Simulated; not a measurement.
Space group Cmcm (No. 63). a = 3.162 Å, b = 8.457 Å, c = 3.095 Å, α = 90.00°, β = 90.00°, γ = 90.00°
| atom | site | symmetry | x | y | z |
| --- | --- | --- | --- | --- | --- |
| B | 4c | m2m | 0.0000 | 0.4386 | 0.7500 |
| W | 4c | m2m | 0.0000 | 0.1446 | 0.7500 |

Equation of state of this BW structure (not necessarily the ground state), with shape and atoms relaxed at each volume where symmetry leaves them free. It has no gap at any of these volumes. Method: DFT r2SCAN, scalar-relativistic, plane waves, PAW.

Plane waves to 500 eV, a k mesh through Γ of 14×14×14 on the computed 4-atom cell and Gaussian smearing (0.10 eV); no spin polarisation.

| V (Å³/atom) | E − E(largest V) (meV/atom) | P (GPa) |
| --- | --- | --- |
| 9.724 | 8.50 | 25.24 |
| 10.035 | -26.83 | 11.64 |
| 10.345 | -37.77 | 0.00 |
| 10.655 | -27.82 | -9.97 |
| 10.966 | 0.00 | -18.49 |

Problem. Fit a third-order Birch–Murnaghan equation to E(V).

Solution. V0 = 10.34 Å³/atom, B0 = 359 GPa, B0' = 4.2.

Spin-orbit coupling is left out, which matters for the bands of heavy elements.

Cost: 5 runs of about 19 core-minutes in all, on Arm Neoverse V1 (shared hosts).